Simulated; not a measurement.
Input and command of a calculation (plane waves; scalar-relativistic PAW potentials unless the input names others):

```yaml
crystal:
  lattice:
    - [2.57309282, 0.0, 0.0]
    - [-1.28654641, 2.22836375, 0.0]
    - [0.0, 0.0, 8.63726403]
  atoms:
    - { symbol: Sn, position: [0.3333333333, 0.6666666667, 0.62501007] }
    - { symbol: Sn, position: [0.6666666667, 0.3333333333, 0.12501007] }
    - { symbol: S, position: [0.6666666667, 0.3333333333, 0.74340412] }
    - { symbol: S, position: [0.3333333333, 0.6666666667, 0.24340412] }
    - { symbol: S, position: [0.0077620467, 0.0155240935, 0.0038302126] }
    - { symbol: S, position: [0.0, 0.0, 0.50658781] }
basis:
  ecutwfc: 420
kpoints:
  mp_grid: { grid: [12, 12, 4] }
hamiltonian:
  xc: lda
scf:
  occupations: { method: gaussian, width: 0.05 }
  max_iter: 100
output:
  forces: true
  eigenvalues: true
  stress: true
```

```bash
dft run input.yaml --threads 2 --pin off --max-ram 5120MiB --backend cpu --events-out ev --progress --plain --runs-dir out
```

Abridged log:
```
Basis set: ecut = 420 eV, 995 PW (Γ)
Bands: 32, of which v1, the nominal top of the filled ones, is band 26 counted from 1 (25 counted from 0)
Symmetry: 2 space group operations
k-points: 164 of 576 (time reversal used)
SCF iter   1: F=—  HF=-15150.213530 eV  |F-HF|=—  |Δ(HF+E_count)|=         —  Δρ=4.80e-2  dr2=1.20e0  ethr=1.77e-3  ⟨swp⟩=14.0  Hψ=41759  notcnv=0  defer=4
SCF iter   2: F=—  HF=-15149.741955 eV  |F-HF|=—  |Δ(HF+E_count)|=   4.72e-1  Δρ=2.22e-2  dr2=3.42e-1  ethr=1.77e-3  ⟨swp⟩=4.3  Hψ=12893  notcnv=0  defer=245
SCF iter   3: F=—  HF=-15149.651323 eV  |F-HF|=—  |Δ(HF+E_count)|=   9.06e-2  Δρ=9.40e-3  dr2=5.48e-2  ethr=6.57e-4  ⟨swp⟩=4.1  Hψ=9995  notcnv=0  defer=245
SCF iter   4: F=—  HF=-15149.633304 eV  |F-HF|=—  |Δ(HF+E_count)|=   1.80e-2  Δρ=4.36e-3  dr2=9.08e-3  ethr=1.05e-4  ⟨swp⟩=2.3  Hψ=7419  notcnv=0  defer=242
SCF iter   5: F=—  HF=-15149.629175 eV  |F-HF|=—  |Δ(HF+E_count)|=   4.13e-3  Δρ=1.08e-3  dr2=1.38e-3  ethr=1.75e-5  ⟨swp⟩=2.8  Hψ=9659  notcnv=0  defer=242
SCF iter   6: F=—  HF=-15149.628887 eV  |F-HF|=—  |Δ(HF+E_count)|=   2.89e-4  Δρ=2.89e-4  dr2=3.94e-5  ethr=2.66e-6  ⟨swp⟩=2.5  Hψ=7245  notcnv=0  defer=242
SCF iter   7: F=—  HF=-15149.628875 eV  |F-HF|=—  |Δ(HF+E_count)|=   1.13e-5  Δρ=6.01e-5  dr2=8.45e-7  ethr=7.58e-8  ⟨swp⟩=3.3  Hψ=10015  notcnv=0  defer=242
SCF iter   8: F=—  HF=-15149.628875 eV  |F-HF|=—  |Δ(HF+E_count)|=   2.84e-7  Δρ=1.76e-5  dr2=4.37e-7  ethr=1.92e-10  ⟨swp⟩=19.5  Hψ=37263  notcnv=0
SCF iter   9: F=-15149.628875 eV  HF=-15149.628875 eV  |F-HF|=9.28e-9  |Δ(HF+E_count)|=   7.13e-8  Δρ=3.05e-6  dr2=1.03e-8  ethr=1.92e-10  ⟨swp⟩=5.8  Hψ=25365  notcnv=0
SCF 1 converged in 9 iterations: F = -15149.628875 eV  dr2 = 1.03e-8
SCF converged after 9 iterations
Free energy (F): -15149.628875 eV
Harris-Foulkes:  -15149.628875 eV  (|F-HF|=9.28e-9)
Internal energy: -15149.628226 eV  (E = F + TS)
E sigma→0 (E₀):  -15149.628551 eV
Entropy (-TS):   -0.000649 eV (-0.108 meV/atom)
Fermi energy:    29.800753 eV
--- Forces (eV/Å), atoms counted from 1 ---
  atom   1  Sn     0.00000000     0.01409582    -0.85072565
  atom   2  Sn     0.00000000     1.85113975    -2.26104700
  atom   3  S      0.00000000    -0.01298072    48.01415577
  atom   4  S      0.00000000     0.12397000    47.80152158
  atom   5  S      0.00000000    -1.99437595   -45.39192145
  atom   6  S      0.00000000     0.01814867   -47.31193366
--- Stress (GPa, compression-positive) ---
      828.630095       0.000000       0.000000
        0.000000     811.477331       7.086166
        0.000000       7.086167     693.473301
  P = ⅓ Tr σ = 777.8602 GPa (7778.602 kbar)
```

Task: The run was meant for a cell not far from equilibrium. Find the fault.

Result: The fault is a lattice far too small (lattice vectors times 0.700). Setting it back cures it. The run converged all the same, with an energy at zero smearing 15.0 eV/atom above the reference's, pressure 777.86 GPa, largest force 48.014 eV/Å, no gap on the mesh, so convergence alone doesn't show that an input is right. A reference run of the cell with lattice vectors 3.6758 0.0000 0.0000; -1.8379 3.1834 0.0000; 0.0000 0.0000 12.3389 Å and the atoms in their places converged with pressure -2.59 GPa, largest force 0.395 eV/Å, gap on the mesh 1.17 eV.

It took 17 s on 2 threads of Arm Neoverse V2, on a shared host, peak memory 0.44 GiB.